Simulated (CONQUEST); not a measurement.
A run of CONQUEST 1.3 is set up as follows.

Contents of Conquest_input:

```
IO.Title ZnS
IO.Coordinates coords.dat
IO.FractionalAtomicCoords T
IO.Iprint 2
IO.Iprint_init 1
General.NumberOfSpecies 2
General.PseudopotentialType hamann
AtomMove.TypeOfRun static
AtomMove.FullStress T
Grid.GridCutoff 120
DM.SolutionMethod diagon
Diag.MPMesh T
Diag.GammaCentred T
Diag.MPMeshX 7
Diag.MPMeshY 7
Diag.MPMeshZ 5
Diag.kT 0.00183747
minE.SCTolerance 1e-6
SC.MaxIters 100
IO.AtomChargeOutput T
IO.DumpChargeDensity T
IO.DumpTotPot T
%block ChemicalSpeciesLabel
1 65.390 Zn
2 32.070 S
%endblock
```

coords.dat

```
    7.2210310030     0.0000000000     0.0000000000
    0.0000000000     7.2210310030     0.0000000000
    0.0000000000     0.0000000000    10.2120799775
4
  0.0000000000   0.5000000000   0.2500000000 1 T T T
  0.5000000000   0.0000000000   0.7500000000 1 T T T
  0.0000000000   0.0000000000   0.0000000000 2 T T T
  0.5000000000   0.5000000000   0.5000000000 2 T T T
```

Potentials or basis: PseudoDojo NC PBE, DZP, grid cutoff 120 Ha.

Run with:

```bash
$ Conquest
```

Problem. Estimate the Mulliken charges.

Solution. Zn +0.25; S -0.25 e.

Problem. What does it give for the band gap on the k mesh?

Solution. 2.34 eV.

Problem. Estimate the pressure.

Solution. 4.2 GPa.

Caveat: the box holds several primitive cells, so bands are folded and the points are those of the box's own zone; the basis of atomic orbitals isn't converged, which shifts pressures, moduli and gaps; the run breaks the cell's symmetry a little.

**The experiment to reproduce.**

From “Electronic, vibrational, and thermodynamic properties of ZnS (zincblende and rocksalt structure)”, 2009, arxiv:0911.5022, for a bulk crystal of ZnS at 19 K: band gap 3.85 eV (direct).

Against the measured gap of ZnS, 3.85 eV (direct; 19 K; quoted in “Electronic, vibrational, and thermodynamic properties of ZnS (zincblende and rocksalt structure)”, 2009, arxiv:0911.5022), the calculated 2.34 eV is off by -1.51 eV. The value is that of PBE in an atomic basis (PseudoDojo NC PBE, DZP, grid cutoff 120 Ha), whose error adds to the functional's,, without temperature or zero-point motion. Semilocal functionals fall short of measured gaps as a rule.

The PBE single point behind this took 49 s of wall time on one thread of Intel Xeon Platinum 8259CL (Skylake/Cascade Lake). The host was shared, so the time is rough.
